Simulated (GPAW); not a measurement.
Runs of GPAW 26.7.0 on Sb. The structure is tetragonal, space group I4/mmm (No. 139). The conventional cell has a = 3.153 Å, b = 3.153 Å, c = 5.424 Å, α = 90.00°, β = 90.00°, γ = 90.00°. Around Sb (site symmetry 4/mmm) lie 12 Sb at 3.15 to 3.51 Å. This isn't the form of Sb at room conditions, which is rhombohedral.

```tsv
task	level	potentials or basis	cell	k mesh	cutoff (eV)	smearing	maxiter	optimizer	fmax	max steps	convergence	mesh quality	gap on the mesh (eV)	pressure (GPa)	V0 of scaled cells (Å³/atom)	relaxed volume (Å³/atom)	B0 (GPa)
relaxation of cell and atoms	PBEsol+D4	PAW data sets generated in the run's folder for this functional, pw	relaxed	9 × 9 × 9	600	fermi-dirac 0.05 eV	150	BFGS	0.02 eV/Å	60	density=1e-05 forces=0.0001	not flagged	none	0.0	-	25.62	-
equation of state	PBEsol	PAW data sets generated in the run's folder for this functional, pw	as given	12 × 12 × 12	600	fermi-dirac 0.05 eV	150	-	-	-	-	not flagged	-	-	26.32	-	68
single point	PBEsol	PAW data sets generated in the run's folder for this functional, pw	as given	12 × 12 × 12	600	gaussian 0.05 eV	150	-	-	-	-	not flagged	none	-1.6	-	-	-
hybrid scf	r2SCAN50+D4	GPAW PAW data sets (gpaw-data 1.2.1), pw	as given	3 × 3 × 3	450	fermi-dirac 0.05 eV	40	-	-	-	-	coarse	none	-	-	-	-
relaxation of cell and atoms	PBEsol+D3	PAW data sets generated in the run's folder for this functional, pw	relaxed	9 × 9 × 9	600	fermi-dirac 0.05 eV	150	BFGS	0.02 eV/Å	60	density=1e-05 forces=0.0001	not flagged	none	0.0	-	(b)	-
single point	LDA	the program's PAW data sets (release 1.2.1) made for this functional, pw	as given	10 × 10 × 10	450	fermi-dirac 0.05 eV	120	-	-	-	default	not flagged	none	-4.5	-	-	-
equation of state	LDA	the program's PAW data sets (release 1.2.1) made for this functional, pw	as given	10 × 10 × 10	600	fermi-dirac 0.05 eV	150	-	-	-	-	not flagged	-	-	25.90	-	(a)
relaxation of cell and atoms	PBEsol+D3(BJ)+ATM	PAW data sets generated in the run's folder for this functional, pw	relaxed	9 × 9 × 9	600	fermi-dirac 0.05 eV	150	BFGS	0.02 eV/Å	60	density=1e-05 forces=0.0001	not flagged	none	-0.1	-	25.06	-
```

Alike in all rows: no spin polarisation.

**Question.** Estimate the missing entries.

**Answer.** (a) 69; (b) 25.87.

Caveats: some runs use coarse meshes; pairwise dispersion overbinds metals, which lowers pressure and volume (some runs); the real-space grid changes only in steps as the cell moves (some runs); the cell was scaled at fixed shape and fractional positions, which overstates the stiffness of a crystal with free parameters, most of all of layers and chains (some runs); exact exchange converges slowly with the k mesh, and this mesh is small (some runs); the scaled meta-GGA exchange is a class typed in the script (some runs); the PAW data sets were made with another functional, which shifts forces and pressure a little (some runs); the cutoff is short for stress and forces, so pressures can be off by a GPa or more (some runs).

A k mesh can miss the band edges, and the runs leave out spin-orbit coupling on Sb.

A gap of «none» marks a metal or a gap under the smearing width.

Not every run made on this cell is shown here.

Timing: 8 timed runs behind this needed 16 s to 20 min of wall time each (median 82 s), on one thread of Arm Neoverse V1 or Arm Neoverse V2. For example: LDA single point, 16 s; PBEsol single point, 32 s; PBEsol+D3 cell relaxation, 42 s; PBEsol+D4 cell relaxation, 46 s; LDA equation of state, 2 min; PBEsol equation of state, 3.3 min. Each time covers all that its run computed. The hosts were shared with other jobs.
